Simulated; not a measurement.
# TiS2: stress in a strained cell

TiS2 is deformed so: zz strain of +3 %. What stress and forces result, by LAPW, PAW and all-electron datasets made for the crystal?

Computed with an electronic-structure code (DFT PBEsol, scalar-relativistic, unless a step's input says otherwise).

### 1 The system as given

It takes space group P-3m1 (No. 164, trigonal). The conventional cell has a = 3.412 Å, b = 3.412 Å, c = 5.695 Å, α = 90.00°, β = 90.00°, γ = 120.00°. Ti (site symmetry -3m) has 6 S at 2.43 Å as nearest neighbours. S (site symmetry 3m) has 3 Ti at 2.43 Å as nearest neighbours.

As a file:

```xyz
3
Lattice="3.4120 0.0000 0.0000 -1.7060 2.9549 0.0000 0.0000 0.0000 5.6950" Properties=species:S:1:pos:R:3 pbc="T T T"
Ti    0.0000    0.0000    0.0000
S     0.0000    1.9699    1.4238
S     1.7060    0.9850    4.2713
```

Atoms are numbered in the order of the input: Ti1, S2, S3.

### 2 After the deformation

Space group P-3m1 before, P-3m1 after.

### 3 LAPW, all electrons

input.yaml

```yaml
crystal:
  lattice:
    - [3.4120005726, 0.0, 0.0]
    - [-1.7060002863, 2.9548791736, 0.0]
    - [0.0, 0.0, 5.86585]
  atoms:
    - { symbol: Ti, position: [0.0, 0.0, 0.0] }
    - { symbol: S, position: [0.3333333333, 0.6666666667, 0.25] }
    - { symbol: S, position: [0.6666666667, 0.3333333333, 0.75] }
kpoints:
  mp_grid: { grid: [14, 14, 7] }
  band_path:
    path:
      - [0.0, 0.0, 0.0]
      - [0.5, 0.0, 0.0]
      - [0.3333333333, 0.3333333333, 0.0]
      - [0.0, 0.0, 0.0]
      - [0.0, 0.0, 0.5]
      - [0.5, 0.0, 0.5]
      - [0.3333333333, 0.3333333333, 0.5]
      - [0.0, 0.0, 0.5]
      - [0.5, 0.0, 0.5]
    npoints: 5
scf:
  occupations: { method: fermi_dirac, width: 0.05 }
hamiltonian:
  xc: pbesol
  pseudopotentials: { kind: all_electron, lapw: { basis_error: 0.001 } }
output:
  forces: true
  stress: true
  eigenvalues: true
```

On the command line:

```bash
$ dft run input.yaml --threads 1 --pin off --max-ram 6144MiB --backend cpu --events-out ev --progress --plain --runs-dir out
```

Output (excerpt; [...] marks lines left out):

```text
LAPW: plane waves up to 8.018 Å⁻¹, error target 1.0e-3 eV per atom; small_component_spin mean_spin; S in spheres of 1.100 Å, 14 of its electrons in bands, Dirac shells []; Ti in spheres of 1.356 Å, 12 of its electrons in bands, Dirac shells []
[...]
Pseudopotentials: kind: all_electron
Pseudopotential: Ti, LAPW, valence charge 12, Koelling and Harmon's equation, gaussian nucleus
Pseudopotential: S, LAPW, valence charge 14, Koelling and Harmon's equation, gaussian nucleus
Functional definition: PBEsol
[...]
Crystal: 3 atoms, lattice volume = 59.140 Å³
Basis set: ecut = 244.92579170181048 eV, 537 PW (Γ), exchange–correlation at level 2
Bands: 24, of which v1, the nominal top of the filled ones, is band 20 counted from 1 (19 counted from 0)
Symmetry: 12 space group operations
Space group: P-3m1 (ITA 164), of the structure as read, at distance tolerance 3.9e-5 Å
k-points: 144 of 1372
[...]
SCF iter   1: F=—  HF=-44903.422952 eV  |F-HF|=—  |Δ(HF+E_count)|=         —  Δρ=4.65e-2  dr2=1.64e0  ethr=4.10e-3  ⟨swp⟩=2.0  Hψ=24944  notcnv=0
[...]
the basis was enlarged: its passes take 239.6 KiB over the memory plan, 1 of 1 planned eigensolver slots
[...]
SCF iter   9: F=-44902.596532 eV  HF=-44902.596532 eV  |F-HF|=3.65e-8  |Δ(HF+E_count)|=   1.30e-7  Δρ=3.59e-6  dr2=1.61e-8  ethr=1.30e-9  ⟨swp⟩=2.0  Hψ=9839  notcnv=0
[...]
NSCF: frozen V_eff on 41 k-points
SCF converged after 9 iterations
Free energy (F): -44902.596532 eV
[...]
E sigma→0 (E₀):  -44902.594772 eV
Entropy (-TS):   -0.003520 eV (-1.173 meV/atom)
Fermi energy:    7.954909 eV
[...]
--- Forces (eV/Å), atoms counted from 1 ---
  atom   1  Ti     0.00000000     0.00000000     0.00000000
  atom   2  S     -0.00000000     0.00000000    -0.75359799
  atom   3  S      0.00000000    -0.00000000     0.75359799
[...]
--- Stress (GPa, compression-positive) ---
       -5.694395       0.000000      -0.000000
        0.000000      -5.694395      -0.000000
       -0.000000      -0.000000      -6.618030
  P = ⅓ Tr σ = -6.0023 GPa (-60.023 kbar)
--- Band table (eV; the first three rows and the last of 144) ---
  k-point 0: bands = ["-196.7133", "-196.7133", "-141.7728", "-141.7728", "-141.7728", "-141.7728", "-141.7625", "-141.7625", "-49.3958", "-25.7197", "-25.6797", "-25.6797", "-5.5706", "-4.0547", "2.7762", "5.4671", "5.4671", "7.8320", "8.1642", "8.1642", "8.5244", "8.5244", "8.7889", "11.3687"]
[...]
```

Wall time 27 s (1 thread of Intel Xeon 6975P-C (Granite Rapids), shared host); peak memory 0.66 GiB.

Result: pressure -6.00 GPa; no gap; largest force 0.754 eV/Å.

### 4 PAW with frozen cores

input.yaml

```yaml
crystal:
  lattice:
    - [3.4120005726, 0.0, 0.0]
    - [-1.7060002863, 2.9548791736, 0.0]
    - [0.0, 0.0, 5.86585]
  atoms:
    - { symbol: Ti, position: [0.0, 0.0, 0.0] }
    - { symbol: S, position: [0.3333333333, 0.6666666667, 0.25] }
    - { symbol: S, position: [0.6666666667, 0.3333333333, 0.75] }
kpoints:
  mp_grid: { grid: [14, 14, 7] }
scf:
  occupations: { method: fermi_dirac, width: 0.05 }
hamiltonian:
  xc: pbesol
  pseudopotentials: { kind: paw }
output:
  forces: true
  stress: true
  eigenvalues: true
  efg: { contact_densities: true }
  write_density: true
  write_potential: true
  elf: true
  volumetric_format: npy
```

On the command line:

```bash
$ dft run input.yaml --threads 1 --pin off --max-ram 6144MiB --backend cpu --events-out ev --progress --plain --runs-dir out
```

Output:

```text
Engine: dft
Pseudopotentials: kind: paw
Pseudopotential: Ti, paw, valence charge 12, recommended cutoff 420 eV (normal)
Pseudopotential: S, paw, valence charge 6, recommended cutoff 420 eV (normal)
[... 1 set-up line as earlier in the session ...]
  exchange = pbesol_x
  correlation = pbesol_c
Crystal: 3 atoms, lattice volume = 59.140 Å³
Basis set: ecut = 420 eV, 1135 PW (Γ), exchange–correlation on 48×48×80 points (8 copies of the dense FFT grid, shifted against one another)
Bands: 16, of which v1, the nominal top of the filled ones, is band 12 counted from 1 (11 counted from 0)
[... 2 set-up lines as earlier in the session ...]
k-points: 144 of 1372
Non-local potential: Ti, projectors of the file, l = 0: 3, l = 1: 2, l = 2: 3, l = 3: 1
Non-local potential: S, projectors of the file, l = 0: 2, l = 1: 2, l = 2: 2
PAW form: soft (Blöchl's): semilocal exchange-correlation on the pseudo side does not see the compensation charge
PAW frozen core: Ti, regenerated for the run's functional, and the local potential with it (the file was generated under x = pbe(κ = 0.804, μ = 0.2195149727645171), c = pbe(β = 0.06672455060314922))
PAW frozen core: S, regenerated for the run's functional, and the local potential with it (the file was generated under x = pbe(κ = 0.804, μ = 0.2195149727645171), c = pbe(β = 0.06672455060314922))
PAW one-centre angular grid: Ti, 590 points (default); XC on 64 Gauss nodes
PAW one-centre angular grid: S, 110 points (default); XC on 64 Gauss nodes
Initial density: superposition of atomic densities (neutral atoms: chi_scale 0, normalization atom), corrected by the library's trained network
Initial wavefunctions: pseudopotential atomic-orbital guess
Functional: x = pbesol(κ = 0.804, μ = 0.12345679012345678), c = pbesol(β = 0.046)
SCF iter   1: F=—  HF=-4247.676622 eV  |F-HF|=—  |Δ(HF+E_count)|=         —  Δρ=4.49e-3  dr2=1.42e-2  ethr=1.77e-3  ⟨swp⟩=5.1  Hψ=12408  notcnv=0
preconditioner: auto → LDOS  [metal: Δε(μ)=0.067 eV  Ē_g=6.846 eV  σ=0.050 eV  W_gap=0.32  n_scr=10 (ndim 8)  ℏωp=19.3 eV  f_vac=0.010  D(μ)=0.40/eV (n_scr^D=2)  β→1.0]
SCF iter   2: F=—  HF=-4247.675679 eV  |F-HF|=—  |Δ(HF+E_count)|=   9.43e-4  Δρ=3.14e-3  dr2=1.41e-2  ethr=5.92e-5  ⟨swp⟩=2.0  Hψ=5616  notcnv=0
preconditioner: auto → Kerker (q_TF=auto, 2.348 Å⁻¹)  [metal: Δε(μ)=0.057 eV  Ē_g=6.858 eV  σ=0.050 eV  W_gap=0.27  n_scr=10 (ndim 8)  ℏωp=19.3 eV  f_vac=0.009  D(μ)=0.36/eV (n_scr^D=0)  β→0.5]
SCF iter   3: F=—  HF=-4247.672757 eV  |F-HF|=—  |Δ(HF+E_count)|=   2.92e-3  Δρ=1.04e-3  dr2=7.76e-4  ethr=5.87e-5  ⟨swp⟩=2.0  Hψ=3658  notcnv=0
SCF iter   4: F=—  HF=-4247.672707 eV  |F-HF|=—  |Δ(HF+E_count)|=   4.99e-5  Δρ=4.56e-4  dr2=1.82e-4  ethr=3.23e-6  ⟨swp⟩=1.5  Hψ=2533  notcnv=0
SCF iter   5: F=—  HF=-4247.672697 eV  |F-HF|=—  |Δ(HF+E_count)|=   9.79e-6  Δρ=1.06e-4  dr2=1.78e-5  ethr=7.58e-7  ⟨swp⟩=2.1  Hψ=3122  notcnv=0
SCF iter   6: F=—  HF=-4247.672723 eV  |F-HF|=—  |Δ(HF+E_count)|=   2.55e-5  Δρ=3.49e-5  dr2=1.85e-6  ethr=7.42e-8  ⟨swp⟩=2.0  Hψ=3171  notcnv=0
SCF iter   7: F=-4247.672723 eV  HF=-4247.672723 eV  |F-HF|=4.17e-8  |Δ(HF+E_count)|=   3.58e-7  Δρ=7.78e-6  dr2=6.05e-8  ethr=4.17e-10  ⟨swp⟩=6.9  Hψ=14562  notcnv=0
the search or the solves at the SCF's close seem to have found levels that the self-consistency loop had missed (the run counts 1). By its estimate they hold under 1e-12 electrons; where the run keeps them, the occupations were computed again with them
SCF 1 converged in 7 iterations: F = -4247.672723 eV  dr2 = 6.05e-8
SCF converged after 7 iterations
Free energy (F): -4247.672723 eV
Harris-Foulkes:  -4247.672723 eV  (|F-HF|=4.17e-8)
Internal energy: -4247.669204 eV  (E = F + TS)
E sigma→0 (E₀):  -4247.670963 eV
Entropy (-TS):   -0.003519 eV (-1.173 meV/atom)
Fermi energy:    7.258433 eV
--- Per-component energies (eV) ---
  E_band       = -223.873260
  E_kinetic    = 481.902033
  E_local      = -1608.613774  (includes V_loc(G=0)·N_el)
  E_nonlocal   = 64.301679
  E_hartree    = 656.081767
  E_xc         = -288.521314
  E_vxc        = -295.677200  (∫ρ·V_xc dr)
  E_paw        = -2189.235836  (= ΣΔE_a)
  E_vpaw       = -177.950619  (= ΣTr[D̂ρ^β])
  E_aug_tail   = 0.000124  (compensation charges beyond the density's cutoff)
  E_ewald      = -1363.847167
  E_core_change = 0.263283  (= ΣΔE_core)
  E_smearing   = -0.003519  (= −TS)
  E_closure    = -0.000000  (closes the sum)
  Σ components = -4247.672723   (vs F -4247.672723, Δ=0.00e0)
--- Forces (eV/Å), atoms counted from 1 ---
  atom   1  Ti    -0.00000000     0.00000000     0.00000000
  atom   2  S     -0.00000000    -0.00000000    -0.75352521
  atom   3  S      0.00000000     0.00000000     0.75352521
  max |Σ_I F_I| component: 1.11e-16 eV/Å
--- Stress (GPa, compression-positive) ---
       -5.696874       0.000000       0.000000
       -0.000000      -5.696874      -0.000000
        0.000000      -0.000000      -6.623906
  P = ⅓ Tr σ = -6.0059 GPa (-60.059 kbar)
--- PAW observables at the nuclei: V_zz in 10²¹ V/m², potentials from the cell's mean, atoms counted from 1 ---
  atom   1  Ti V_zz =    -2.220307   η = 0.0000   by run symmetry: allowed
            electrostatic potential = -2524.342743 V   contact ρ = 56639.570727 e/Å³
  atom   2  S  V_zz =    -1.219883   η = 0.0000   by run symmetry: allowed
            electrostatic potential = -1633.182706 V   contact ρ = 19703.349105 e/Å³
  atom   3  S  V_zz =    -1.219883   η = 0.0000   by run symmetry: allowed
            electrostatic potential = -1633.182706 V   contact ρ = 19703.349105 e/Å³
--- Band table (eV; the first three rows and the last of 144) ---
  k-point 0: bands = ["-50.0920", "-26.4140", "-26.3745", "-26.3745", "-6.2686", "-4.7516", "2.0804", "4.7702", "4.7702", "7.1358", "7.4674", "7.4674", "7.8274", "7.8274", "8.0924", "10.6728"]
  k-point 1: bands = ["-50.0920", "-26.4141", "-26.3745", "-26.3745", "-6.2235", "-4.8316", "2.2587", "4.7771", "4.7771", "6.6667", "7.4382", "7.4382", "7.8251", "7.8251", "8.3165", "10.7194"]
  k-point 2: bands = ["-50.0920", "-26.4141", "-26.3745", "-26.3745", "-6.1015", "-5.0290", "2.7407", "4.7929", "4.7929", "5.8085", "7.3747", "7.3747", "7.8193", "7.8193", "8.5541", "10.8239"]
  k-point 143: bands = ["-50.0787", "-26.4710", "-26.4516", "-26.3861", "-4.4616", "-4.4058", "2.9336", "3.0835", "3.6761", "4.3884", "5.0500", "5.1836", "8.4356", "8.7752", "8.8114", "10.6293"]
```

Run time: 5.5 s. Hardware: 1 thread of Intel Xeon 6975P-C (Granite Rapids), shared host; peak memory 0.5 GiB.

In short: pressure -6.01 GPa; no gap; largest force 0.754 eV/Å; Vzz Ti1 -2.22 (η = 0.00), S2 -1.22 (η = 0.00) (10²¹ V/m²).

Density in a lattice plane of the grid's cell (edges 3.41 and 5.87 Å, at 0.000 of the third edge), which holds Ti.

Ten even steps from '0' (0.01 e/Å³) to '9' (10.09 e/Å³):
```
87310000000137
32100000000012
00000000000000
00000000000000
00000000000000
00000000000000
00000000000000
00000000000000
00000000000000
00000000000000
00000000000000
00000000000000
00000000000000
00000000000000
00000000000000
00000000000000
00000000000000
32100000000012
87310000000137
98510000000158
```
Columns run along the first of these edges and rows up along the second, over one cell in 14 and 20 even steps from the bottom left corner. Atoms in the plane (fractional): Ti at (0.00, 0.00).

ELF in the same plane.

Ten even steps from ' ' (0.00) to '@' (0.80):
```
--++##++....--==--....++##++
####++::::==**##**==::::++##
::::..::++##%%@@%%##++::..::
    ..==##@@@@@@@@@@##==..  
  ..::++%%@@@@@@@@@@%%++::..
  ..::++##@@@@@@@@@@##++::..
    ..--**%%@@@@@@%%**--..  
      ..--++**##**++--..    
        ....::::::....      
                            
        ....::::::....      
      ..--++**##**++--..    
    ..--**%%@@@@@@%%**--..  
  ..::++##@@@@@@@@@@##++::..
  ..::++%%@@@@@@@@@@%%++::..
    ..==##@@@@@@@@@@##==..  
::::..::++##%%@@%%##++::..::
####++::::==**##**==::::++##
--++##++....--==--....++##++
  ::##++....::::::....++##::
```
Columns run along the first of these edges and rows up along the second, over one cell in 14 and 20 even steps from the bottom left corner. Atoms in the plane (fractional): Ti at (0.00, 0.00).

Both are smooth fields of the valence electrons: close to the nuclei they are not physical.

Maxima of ELF outside the ion cores: 0.93 beside S, off the lines to its neighbours, 0.9 Å from S.

### 5 All-electron PAW on datasets made for the crystal

input.yaml, as its differences from that of step 4:

```diff
@@ -15,3 +15,3 @@
   xc: pbesol
-  pseudopotentials: { kind: paw }
+  pseudopotentials: { kind: all_electron, datasets: crystal }
 output:
@@ -21,5 +21 @@
   efg: { contact_densities: true }
-  write_density: true
-  write_potential: true
-  elf: true
-  volumetric_format: npy
```

On the command line:

```bash
$ dft run input.yaml --threads 1 --pin off --max-ram 6144MiB --backend cpu --events-out ev --progress --plain --runs-dir out
```

Output (excerpt; [...] marks lines left out):

```text
[...]
[... 1 set-up line as earlier in the session ...]
Pseudopotential: Ti, paw, valence charge 12, recommended cutoff 280 eV (normal), Koelling and Harmon's equation, gaussian nucleus
Pseudopotential: S, paw, valence charge 6, recommended cutoff 280 eV (normal), Koelling and Harmon's equation, gaussian nucleus
[... 1 set-up line as earlier in the session ...]
[...]
Crystal: 3 atoms, lattice volume = 59.140 Å³
Basis set: ecut = 280 eV, 653 PW (Γ), exchange–correlation on 40×40×72 points (8 copies of the dense FFT grid, shifted against one another)
Bands: 12, of which v1, the nominal top of the filled ones, is band 8 counted from 1 (7 counted from 0)
[... 2 set-up lines as earlier in the session ...]
k-points: 144 of 1372
[...]
--- Stress (GPa, compression-positive) ---
       -5.696715       0.000000       0.000000
        0.000000      -5.696715       0.000000
        0.000000       0.000000      -6.619426
  P = ⅓ Tr σ = -6.0043 GPa (-60.043 kbar)
  It holds what live shells' own plane waves past their cutoff add
--- PAW observables at the nuclei: V_zz in 10²¹ V/m², potentials from the cell's mean, atoms counted from 1 ---
  atom   1  Ti V_zz =    -2.191368   η = 0.0000   by run symmetry: allowed
            electrostatic potential = -2522.856534 V   contact ρ = 56686.550329 e/Å³
  atom   2  S  V_zz =    -1.222010   η = 0.0000   by run symmetry: allowed
            electrostatic potential = -1631.717074 V   contact ρ = 19721.287206 e/Å³
  atom   3  S  V_zz =    -1.222010   η = 0.0000   by run symmetry: allowed
            electrostatic potential = -1631.717074 V   contact ρ = 19721.287206 e/Å³
--- Band table (eV; the first three rows and the last of 144) ---
  k-point 0: bands = ["-5.5706", "-4.0547", "2.7762", "5.4671", "5.4671", "7.8320", "8.1642", "8.1642", "8.5243", "8.5243"]
[...]
```

Run time: 17 s. Hardware: 1 thread of Intel Xeon 6975P-C (Granite Rapids), shared host; peak memory 0.81 GiB.

Result: pressure -6.00 GPa; no gap; largest force 0.754 eV/Å; Vzz Ti1 -2.19 (η = 0.00), S2 -1.22 (η = 0.00) (10²¹ V/m²).

### 6 Stress and forces compared

Stress (GPa, compression positive):

```csv
method,xx,yy,zz,yz,xz,xy
LAPW,-5.69,-5.69,-6.62,0.00,0.00,0.00
PAW,-5.70,-5.70,-6.62,0.00,0.00,0.00
crystal datasets,-5.70,-5.70,-6.62,0.00,0.00,0.00
```

Forces (eV/Å):

```csv
atom,LAPW x,LAPW y,LAPW z,PAW x,PAW y,PAW z,crystal datasets x,crystal datasets y,crystal datasets z
Ti1,0.000,0.000,0.000,0.000,0.000,0.000,0.000,0.000,0.000
S2,0.000,0.000,-0.754,0.000,0.000,-0.754,0.000,0.000,-0.754
S3,0.000,0.000,0.754,0.000,0.000,0.754,0.000,0.000,0.754
```

```
          method  pressure (GPa)  largest force (eV/Å)  Vzz Ti1 (10²¹ V/m²)  Vzz S2 (10²¹ V/m²)  SCF cycles, all passes
            LAPW           -6.00                 0.754                    –                   –                       9
             PAW           -6.01                 0.754                -2.22               -1.22                       7
crystal datasets           -6.00                 0.754                -2.19               -1.22                      13
```

### 7 What came out

| quantity | value |
| --- | --- |
| pressure | LAPW -6.00, PAW -6.01, crystal datasets -6.00 GPa |
| largest shear or deviatoric stress (LAPW) | 0.62 GPa |

**Reading.** The largest part of the stress beyond the pressure is 0.62 GPa in size, in the zz component; the atoms are carried along and not relaxed. No run of the undeformed cell stands beside it, so the pressure holds what the given cell had before the change. PAW: stress within 0.01 GPa of LAPW, forces within 1 meV/Å. Crystal datasets: stress within 0.01 GPa of LAPW, forces within 1 meV/Å.
